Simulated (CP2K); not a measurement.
# Pd3Pt4 in CP2K: work function with PBE

Aim: the work function of Pd3Pt4 with PBE.

Program: CP2K 2026.2. These are calculated values, not measurements. Logs are shortened: lines on timing, memory, paths and dates and some standing lists are left out, and cuts for length are marked.

## Step 1: The cell of the first run

The cell holds a slab with vacuum, 7 atoms: a = 2.767 Å, b = 2.767 Å, c = 28.681 Å, α = 90.00°, β = 90.00°, γ = 120.00°.

## Step 2: Work function, PBE (the (0 0 1) slab of PdPt, cut from the database cell, not relaxed)

Contents of pd3pt4_workfunction.inp:

```
&GLOBAL
  PROJECT pd3pt4_workfunction
  RUN_TYPE ENERGY_FORCE
  PRINT_LEVEL LOW
&END GLOBAL
&FORCE_EVAL
  METHOD QS
  &DFT
    BASIS_SET_FILE_NAME BASIS_MOLOPT_UZH
    POTENTIAL_FILE_NAME POTENTIAL_UZH
    &MGRID
      CUTOFF 500
      REL_CUTOFF 60
      NGRIDS 5
    &END MGRID
    &QS
      METHOD GPW
      EPS_DEFAULT 1.0E-10
    &END QS
    &KPOINTS
      SCHEME MONKHORST-PACK 11 11 1
      GAMMA_CENTERED T
      SYMMETRY T
      SYMMETRY_BACKEND SPGLIB
    &END KPOINTS
    &SCF
      SCF_GUESS ATOMIC
      EPS_SCF 1.0E-6
      MAX_SCF 100
      ADDED_MOS 41
      CHOLESKY OFF
      EPS_EIGVAL 1.0E-7
      &DIAGONALIZATION ON
        ALGORITHM STANDARD
      &END DIAGONALIZATION
      &MIXING ON
        METHOD BROYDEN_MIXING
        ALPHA 0.2
        BETA 1.5
        NBUFFER 8
      &END MIXING
      &SMEAR ON
        METHOD FERMI_DIRAC
        ELECTRONIC_TEMPERATURE [K] 580.226
      &END SMEAR
    &END SCF
    &XC
      &XC_FUNCTIONAL
        &GGA_X_PBE
        &END GGA_X_PBE
        &GGA_C_PBE
        &END GGA_C_PBE
      &END XC_FUNCTIONAL
    &END XC
    &PRINT
      &KPOINTS ON
      &END KPOINTS
      &MULLIKEN ON
      &END MULLIKEN
      &MO ON
        ENERGIES T
        OCCUPATION_NUMBERS T
        &EACH
          QS_SCF 0
        &END EACH
        ADD_LAST NUMERIC
      &END MO
      &LOWDIN ON
      &END LOWDIN
      &HIRSHFELD ON
        SHAPE_FUNCTION DENSITY
      &END HIRSHFELD
      &E_DENSITY_CUBE ON
        STRIDE 2
      &END E_DENSITY_CUBE
      &V_HARTREE_CUBE ON
        STRIDE 2
      &END V_HARTREE_CUBE
      &ELF_CUBE ON
        STRIDE 2
      &END ELF_CUBE
    &END PRINT
  &END DFT
  &SUBSYS
    &CELL
      ABC 2.7668025956 2.7668025956 28.6811006043
      ALPHA_BETA_GAMMA 90.0000000000 90.0000000000 120.0000000005
      PERIODIC XYZ
    &END CELL
    &COORD
      Pt  -0.0000000000 1.5974142233 7.5000000000
      Pd  1.3834012978 0.7987071117 9.7801834340
      Pt  0.0000000000 0.0000000000 12.0603668681
      Pd  -0.0000000001 1.5974142233 14.3405503021
      Pt  1.3834012977 0.7987071116 16.6207337362
      Pd  0.0000000000 0.0000000000 18.9009171703
      Pt  -0.0000000001 1.5974142233 21.1811006043
    &END COORD
    &KIND Pt
      BASIS_SET TZVP-MOLOPT-PBE-GTH-q18
      POTENTIAL GTH-PBE-q18
    &END KIND
    &KIND Pd
      BASIS_SET TZVP-MOLOPT-PBE-GTH-q18
      POTENTIAL GTH-PBE-q18
    &END KIND
    &PRINT
      &ATOMIC_COORDINATES ON
      &END ATOMIC_COORDINATES
      &CELL ON
      &END CELL
    &END PRINT
  &END SUBSYS
  &PRINT
    &FORCES ON
    &END FORCES
  &END PRINT
&END FORCE_EVAL
```

Potentials or basis: POTENTIAL_UZH Pt GTH-PBE-q18, Pd GTH-PBE-q18; TZVP-MOLOPT-PBE-GTH basis.

Command:

```
> OMP_NUM_THREADS=1 mpirun -n 2 cp2k.psmp -i pd3pt4_workfunction.inp -o pd3pt4_workfunction.out
```

pd3pt4_workfunction.out:

```text

 CP2K| version string:                                       CP2K version 2026.2
 CP2K| Input file name                                   pd3pt4_workfunction.inp

 GLOBAL| Force Environment number                                              1
 GLOBAL| Basis set file name                                    BASIS_MOLOPT_UZH
 GLOBAL| Potential file name                                       POTENTIAL_UZH
 GLOBAL| MM Potential file name                                     MM_POTENTIAL
 GLOBAL| Coordinate file name                                      __STD_INPUT__
 GLOBAL| Method name                                                        CP2K
 GLOBAL| Project name                                        pd3pt4_workfunction
 GLOBAL| Run type                                                   ENERGY_FORCE
 GLOBAL| FFT library                                                       FFTW3
 GLOBAL| Diagonalization library                                       ScaLAPACK
 GLOBAL| Cholesky decomposition library                                ScaLAPACK
 GLOBAL| DGEMM library                                                      BLAS
 GLOBAL| Direct generalized diagonalization requested                          F
 GLOBAL| Matrix multiplication library                                 ScaLAPACK
 GLOBAL| Global print level                                                  LOW
 GLOBAL| Total number of message passing processes                             2
 GLOBAL| Number of threads for this process                                    1
 GLOBAL| CPU model name                                                  UNKNOWN

 CELL| Volume [angstrom^3]:                                           190.144073
 CELL| Vector a [angstrom]:       2.767     0.000     0.000   |a| =     2.766803
 CELL| Vector b [angstrom]:      -1.383     2.396     0.000   |b| =     2.766803
 CELL| Vector c [angstrom]:       0.000     0.000    28.681   |c| =    28.681101
 CELL| Angle (b,c), alpha [degree]:                                    90.000000
 CELL| Angle (a,c), beta  [degree]:                                    90.000000
 CELL| Angle (a,b), gamma [degree]:                                   120.000000
 CELL| Numerically orthorhombic:                                              NO
 CELL| Periodicity                                                           XYZ

 CELL_REF| Volume [angstrom^3]:                                       190.144073
 CELL_REF| Vector a [angstrom     2.767     0.000     0.000   |a| =     2.766803
 CELL_REF| Vector b [angstrom    -1.383     2.396     0.000   |b| =     2.766803
 CELL_REF| Vector c [angstrom     0.000     0.000    28.681   |c| =    28.681101
 CELL_REF| Angle (b,c), alpha [degree]:                                90.000000
 CELL_REF| Angle (a,c), beta  [degree]:                                90.000000
 CELL_REF| Angle (a,b), gamma [degree]:                               120.000000
 CELL_REF| Numerically orthorhombic:                                          NO
 CELL_REF| Periodicity                                                       XYZ

[... 8 lines left out ...]
 TOTAL NUMBERS AND MAXIMUM NUMBERS

  Total number of            - Atomic kinds:                                   2
                             - Atoms:                                          7
                             - Shell sets:                                     7
                             - Shells:                                        77
                             - Primitive Cartesian functions:                 45
                             - Cartesian basis functions:                    287
                             - Spherical basis functions:                    245

  Maximum angular momentum of- Orbital basis functions:                        3
                             - Local part of the GTH pseudopotential:          2
                             - Non-local part of the GTH pseudopotential:      5

 MODULE QUICKSTEP: ATOMIC COORDINATES IN ANGSTROM

   Atom Kind Element         X             Y             Z       Z(eff)     Mass
      1    1 Pt   78     -0.000000      1.597414      7.500000  18.0000 195.0840
      2    2 Pd   46      1.383401      0.798707      9.780183  18.0000 106.4200
      3    1 Pt   78      0.000000      0.000000     12.060367  18.0000 195.0840
      4    2 Pd   46     -0.000000      1.597414     14.340550  18.0000 106.4200
      5    1 Pt   78      1.383401      0.798707     16.620734  18.0000 195.0840
      6    2 Pd   46      0.000000      0.000000     18.900917  18.0000 106.4200
      7    1 Pt   78     -0.000000      1.597414     21.181101  18.0000 195.0840

 SCF PARAMETERS         Density guess:                                    ATOMIC
[... 9 lines left out ...]
                        --------------------------------------------------------
                        level_shift [a.u.]:                             0.000000
                        added MOs                                        41    0
[... 50 lines left out ...]

 SCF WAVEFUNCTION OPTIMIZATION

  Step     Update method      Time    Convergence         Total energy    Change
  ------------------------------------------------------------------------------
     1 NoMix/Diag. 0.20E+00    4.3     0.66468495      -862.1674812091 -8.62E+02
     2 Broy./Diag. 0.20E+00    5.2     0.48475848      -875.0906893714 -1.29E+01
     3 Broy./Diag. 0.20E+00    5.1     0.37320267      -869.0211216065  6.07E+00
     4 Broy./Diag. 0.20E+00    5.1     0.36382032      -867.3170530998  1.70E+00
     5 Broy./Diag. 0.20E+00    5.2     0.13883966      -864.2492422222  3.07E+00
     6 Broy./Diag. 0.20E+00    5.2     0.11303434      -862.1914168901  2.06E+00
     7 Broy./Diag. 0.20E+00    5.2     0.10117944      -860.3400856601  1.85E+00
     8 Broy./Diag. 0.20E+00    5.2     0.06149559      -860.4801827699 -1.40E-01
     9 Broy./Diag. 0.20E+00    5.2     0.06336118      -860.4688258981  1.14E-02
    10 Broy./Diag. 0.20E+00    5.2     0.01974141      -860.6036574308 -1.35E-01
    11 Broy./Diag. 0.20E+00    5.2     0.00550623      -860.7994247061 -1.96E-01
[... 22 lines left out ...]
    34 Broy./Diag. 0.20E+00    5.2     0.00000692      -860.7623799475  2.61E-05
    35 Broy./Diag. 0.20E+00    5.2     0.00000358      -860.7623642717  1.57E-05
    36 Broy./Diag. 0.20E+00    5.2     0.00000409      -860.7623611750  3.10E-06
    37 Broy./Diag. 0.20E+00    5.2     0.00000397      -860.7623618079 -6.33E-07
    38 Broy./Diag. 0.20E+00    5.2     0.00000244      -860.7623590694  2.74E-06
    39 Broy./Diag. 0.20E+00    5.2     0.00000188      -860.7623630717 -4.00E-06
    40 Broy./Diag. 0.20E+00    5.3     0.00000117      -860.7623590415  4.03E-06
    41 Broy./Diag. 0.20E+00    5.3     0.00000269      -860.7623546806  4.36E-06
    42 Broy./Diag. 0.20E+00    5.2     0.00000247      -860.7623489184  5.76E-06
    43 Broy./Diag. 0.20E+00    5.2     0.00000052      -860.7623447114  4.21E-06

  *** SCF run converged in    43 steps ***

  Electronic density on regular grids:       -126.0000000018       -0.0000000018
  Core density on regular grids:              125.9999999939       -0.0000000061
  Total charge density on r-space grids:       -0.0000000079
  Total charge density g-space grids:          -0.0000000079

  Overlap energy of the core charge distribution:               0.00000000010919
  Self energy of the core charge distribution:              -1394.31463293897787
  Core Hamiltonian energy:                                    321.45589807725980
  Hartree energy:                                             296.75100859819759
  Exchange-correlation energy:                                -84.64970195054252
  Electronic entropic energy:                                  -0.00491649792968
  Fermi energy:                                                 0.21832058166564

  Total energy:                                              -860.76234471135001
  Total energy (extrapolated to T->0):                       -860.75988646238523

 MO| EIGENVALUES AND OCCUPATION NUMBERS FOR K POINT 1
 MO|
 MO|  Index      Eigenvalue [a.u.]        Eigenvalue [eV]             Occupation
 MO|      1              -3.389707             -92.238628               2.000000
 MO|      2              -3.389706             -92.238594               2.000000
 MO|      3              -3.372249             -91.763559               2.000000
 MO|      4              -3.372249             -91.763559               2.000000
 MO|      5              -2.870207             -78.102300               2.000000
 MO|      6              -2.869802             -78.091274               2.000000
[... 866 lines left out ...]
 MO|    103               1.107927              30.148240               0.000000
 MO|    104               1.133163              30.834939               0.000000
 MO| Sum:                                                             128.621191
 MO| E(Fermi):            0.218321 a.u.          5.940805 eV

 The electron density is written in Cube    file format to the file:

 pd3pt4_workfunction-ELECTRON_DENSITY-1_0.cube

 !-----------------------------------------------------------------------------!
                     Mulliken Population Analysis

 #  Atom  Element  Kind  Atomic population                           Net charge
       1     Pt       1         18.012299                             -0.012299
       2     Pd       2         17.990277                              0.009723
       3     Pt       1         18.000471                             -0.000471
       4     Pd       2         17.993904                              0.006096
       5     Pt       1         18.000466                             -0.000466
       6     Pd       2         17.990282                              0.009718
       7     Pt       1         18.012301                             -0.012301
 # Total charge                            126.000000                  0.000000

 !-----------------------------------------------------------------------------!

 !-----------------------------------------------------------------------------!
                           Hirshfeld Charges

  #Atom  Element  Kind  Ref Charge     Population                    Net charge
      1       Pt     1      18.000         18.083                        -0.083
      2       Pd     2      18.000         17.855                         0.145
      3       Pt     1      18.000         18.125                        -0.125
      4       Pd     2      18.000         17.874                         0.126
      5       Pt     1      18.000         18.125                        -0.125
      6       Pd     2      18.000         17.855                         0.145
      7       Pt     1      18.000         18.083                        -0.083

  Total Charge                                                           -0.000
 !-----------------------------------------------------------------------------!

 LOWDIN POPULATION ANALYSIS

 #  Atom  Element  Kind  Atomic population                           Net charge
       1     Pt       1         17.759283                              0.240717
       2     Pd       2         18.436934                             -0.436934
       3     Pt       1         17.605856                              0.394144
       4     Pd       2         18.395852                             -0.395852
       5     Pt       1         17.605856                              0.394144
       6     Pd       2         18.436936                             -0.436936
       7     Pt       1         17.759284                              0.240716
 # Total charge                            126.000000                  0.000000

               ----- ELF is computed on the real space grid -----

 ELF is written in Cube    file format to the file:

 pd3pt4_workfunction-ELF_S1-1_0.cube

 ENERGY| Total FORCE_EVAL ( QS ) energy [hartree]           -860.762354485282231

 FORCES| Atomic forces [hartree/bohr]
 FORCES|   Atom     x               y               z               |f|
 FORCES|      1  9.29142782E-09 -3.09526066E-09 -4.84210314E-03   4.84210314E-03
 FORCES|      2 -2.13793771E-09  1.36056141E-09  2.06275910E-03   2.06275910E-03
 FORCES|      3 -4.06669933E-11  5.23450080E-11  3.02656692E-04   3.02656692E-04
 FORCES|      4  2.17261704E-09 -1.21289853E-09  1.51600934E-08   1.53629365E-08
 FORCES|      5 -9.18867805E-09  5.45211384E-09 -3.03670651E-04   3.03670651E-04
 FORCES|      6  4.23863367E-11 -1.00190076E-10 -2.05606426E-03   2.05606426E-03
 FORCES|      7  9.15263729E-09 -7.82027619E-09  4.84245075E-03   4.84245075E-03
 FORCES| Sum     9.29178573E-09 -5.36360520E-09  6.04363752E-06
 FORCES| Total atomic force                                       6.04364704E-06
```

Run time: 4.2 min. Hardware: 2 MPI ranks of Arm Neoverse V1, shared host.

Results:

```yaml
Free_energy: -23422.5348 eV
Largest_force: 0.249 eV/Å
Band_gap_on_the_k_mesh: none (metal or under the smearing width)
Mulliken_charges: Pt -0.01, -0.00; Pd +0.01 e
Hirshfeld_charges: Pt -0.08, -0.12; Pd +0.14, +0.13 e
Work_function: 5.72 eV
Work_function_of_the_upper_face: 5.72 eV
Work_function_of_the_lower_face: 5.72 eV
```

Forces on the atoms (eV/Å):
```
Pt   0.000  0.000 -0.249
Pd   0.000  0.000  0.106
Pt   0.000  0.000  0.016
Pd   0.000  0.000  0.000
Pt   0.000  0.000 -0.016
Pd   0.000  0.000 -0.106
Pt   0.000  0.000  0.249
```

Caveat: Mulliken charges move with the basis; the basis of atomic orbitals isn't converged, which shifts pressures, moduli and gaps.
